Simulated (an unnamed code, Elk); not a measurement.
# Sn: a sweep of one setting

```
Sn
1.0
    -1.59075    1.59075    2.91565
     1.59075   -1.59075    2.91565
     1.59075    1.59075   -2.91565
Sn
1
Direct
  0.00000 0.00000 0.00000
```

The conventional cell has a = 3.182 Å, b = 3.182 Å, c = 5.831 Å, α = 90.00°, β = 90.00°, γ = 90.00°. Sn (atom 1) has 4 Sn at 3.18 Å as nearest neighbours.

The cell is COD entry 1540069, as deposited and not checked against the literature; nothing was relaxed.

Spin–orbit coupling is left out, though it moves levels of the heavy atoms by tenths of an eV or more.

Sphere radii of the base run: Sn 2.60 bohr.

These are results of Elk 11.2.3 with local patches, DFT, PBE, all-electron APW+lo, Dirac cores, scalar-relativistic bands, not measurements.

The runs use a Γ-centred 14×14×14 k mesh, Fermi–Dirac smearing of 0.0544 eV, R·Kmax = 8 on the mean sphere radius, lmax = 10, no spin polarisation; the unnamed code's LAPW agrees with Elk's plain run of this crystal in finding no gap (where the two part, Elk's levels and gaps are left out). One setting is then changed at a time.

```
   lmaxo  free energy less the base's (meV/atom)  Vzz Sn (10²¹ V/m²)  Sn 1s below the Fermi level (eV)  charge in the sphere of Sn (e)  loops  basis size at Γ
7 (base)                                     0.0                8.02                          28991.61                          48.014     16              114
       3                                       ?                7.78                          28991.61                          48.019     16              114
       4                                       ?                8.00                          28991.61                          48.014     16              114
       9                                     0.0                8.03                          28991.61                          48.014     16              114
```

(1) What belongs in the row "4", column "free energy less the base's (meV/atom)"?

(2) Fill in "free energy less the base's (meV/atom)" for the row "3".

Answers

(1) 1.7.

(2) 10.3.

Wall time of the runs: unnamed code, 33 s. They ran on one thread of Arm Neoverse N1 (where recorded). The times give a sense of scale. Some hosts were shared with other jobs. The unnamed code was a development build.
